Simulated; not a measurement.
## E(q) of GdFeC2 (Amm2)

```
Gd Fe C
1.0
     3.69569    0.00000    0.00000
     0.00000    2.27622    2.99267
     0.00000   -2.27622    2.99267
Gd Fe C
1 1 2
Cartesian
  0.0000 0.0000 5.9477
  1.8478 0.0000 2.3384
  1.8478 -0.7015 4.1916
  1.8478 0.7015 4.1916
```

The geometry is a structure from the Materials Project, held fixed and not relaxed.

Settings: LDA, 8×8×8 k mesh, Fermi–Dirac smearing of 0.05 eV. PAW means the program on its default frozen-core files. Site moments are integrated in spheres about the atoms. Start moments (μB): Gd1 6.8, Fe2 -0.8.

Flat spirals without spin–orbit coupling: moments start in the xy plane and turn about z by q·R from cell to cell, and their directions inside a cell are free. q runs from Γ to Z = (0.500, 0.000, 0.000) in reciprocal cell vectors. Energies count from each method's run at q = 0. Each q is a vector of the k mesh, and the mesh is shifted by q/2 where needed, so that both spin components are sampled on the same points as at q = 0.

| fraction of Γ–Z | q (1/Å) | ΔF PAW (meV/cell) | largest moment, PAW (μB) |
| --- | --- | --- | --- |
| 0.000 | 0.000 | 0.0 | 6.85 |
| 0.250 | 0.213 | +8.0 | 6.84 |
| 0.500 | 0.425 | ? | 6.83 |
| 0.750 | 0.638 | ? | 6.83 |
| 1.000 | 0.850 | +27.7 | 6.83 |

Question: Fill in "ΔF PAW (meV/cell)" for the row "0.750".

Answer: +26.3.

Question: Give the missing entry: row "0.500", column "ΔF PAW (meV/cell)".

Answer: +20.3.

q = 0 is the lowest point of the line, so the state at q = 0 is stable against these spirals.

The PAW files were made with PBE; the program remakes their cores once for the run's functional and then keeps them frozen. Without U a semilocal functional puts the f levels too near the Fermi level, which can change moments and the order of magnetic states; site and cell moments are spin moments. Spin–orbit coupling is left out although heavy atoms are present. With open f shells a run can end in a state that isn't the lowest. The magnetic state is the one that this cell and start allow. It needn't be the compound's measured order, which may need a larger cell or be absent.

Time and hardware: 5 timed runs behind this (inputs of 4 atoms) took 40 to 80 s of wall time each (median 68 s), on 2 threads of AMD EPYC 9R45 (Zen 5). Launch command: `dft run input.yaml --threads 2 --pin off --max-ram 6144MiB --backend cpu --events-out ev --progress --plain --runs-dir out`. The hosts were shared, and the program was a development build.
